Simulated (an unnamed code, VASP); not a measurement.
**SnS: VASP beside the unnamed code**

The input INCAR:

```
SYSTEM = SnS
  PREC = Accurate
  ENCUT = 520
  EDIFF = 1E-7
  ISMEAR = -1
  SIGMA = 0.05
  LREAL = .False.
  LASPH = .True.
  NELM = 100
  ALGO = Normal
  ISIF = 2
  LWAVE = .False.
  LCHARG = .False.
  GGA = PS
  NBANDS = 17
```

The input KPOINTS:

```
Automatic mesh
0
Gamma
  8 8 8
  0 0 0
```

POSCAR

```
SnS
1.0
    0.0000000000      2.8407997153      2.8407997153
    2.8407997153      0.0000000000      2.8407997153
    2.8407997153      2.8407997153      0.0000000000
Sn S
1 1
Direct
    0.5000000000      0.5000000000      0.5000000000
    0.0000000000      0.0000000000      0.0000000000
```

The input input.yaml:

```yaml
crystal:
  lattice:
    - [0.0, 2.8407997153, 2.8407997153]
    - [2.8407997153, 0.0, 2.8407997153]
    - [2.8407997153, 2.8407997153, 0.0]
  atoms:
    - { symbol: Sn, position: [0.5, 0.5, 0.5] }
    - { symbol: S, position: [0.0, 0.0, 0.0] }
hamiltonian:
  xc: pbesol
  pseudopotentials: { kind: paw }
kpoints:
  mp_grid: { grid: [8, 8, 8] }
scf:
  occupations: { method: fermi_dirac, width: 0.05 }
output:
  forces: true
  stress: true
  eigenvalues: true
```

Change from the starting cell: volume scaled by 0.94.

Alike in both runs: task single point; functional PBEsol; k mesh 8 × 8 × 8; occupations fermi-dirac, width 0.05 eV; no spin polarisation.

|  | VASP | unnamed code |
| --- | --- | --- |
| version | VASP 6.6.1 | unnamed code |
| potentials or method | VASP PAW PBE potentials, release 64 (Sn_d, S) | unnamed-code PAW |
| plane-wave cutoff (eV) | 520 | 420 |
| valence electrons in the cell | 20 | 20 |

```tsv
	VASP	unnamed code	unnamed code less VASP
gap on the k mesh at the Fermi level (eV)	0.73	0.73	0.000
least direct gap on the mesh (eV)	0.81	0.81	-0.001
pressure (GPa)	2.0	2.0	-0.01
```

Caveats: spin-orbit coupling is left out, which moves the levels of the heavy elements; the PAW data sets were made with another functional, which shifts forces and pressure a little (VASP); the PAW data sets come from PBE, with cores solved anew for the run's functional, which leaves a small shift of forces and pressure (unnamed code). A k mesh can miss the band edges.

Run times:

|  | VASP | unnamed code |
| --- | --- | --- |
| wall time | not given | 1.4 s |
| run on | 1 core | 1 thread |
| processor | Intel Xeon Platinum 8488C (Sapphire Rapids) | Intel Xeon at 2.3 GHz |
| launch command | `mpirun -np 1 vasp_std > vasp.out` | `dft run input.yaml --threads 1 --pin off --max-ram 3584MiB --backend cpu --events-out ev --progress --plain --runs-dir out` |

Each run was timed once on a host shared with other jobs, which can slow it. A run may also have computed things that aren't shown. The unnamed code was a development build. These times show the scale of the cost.
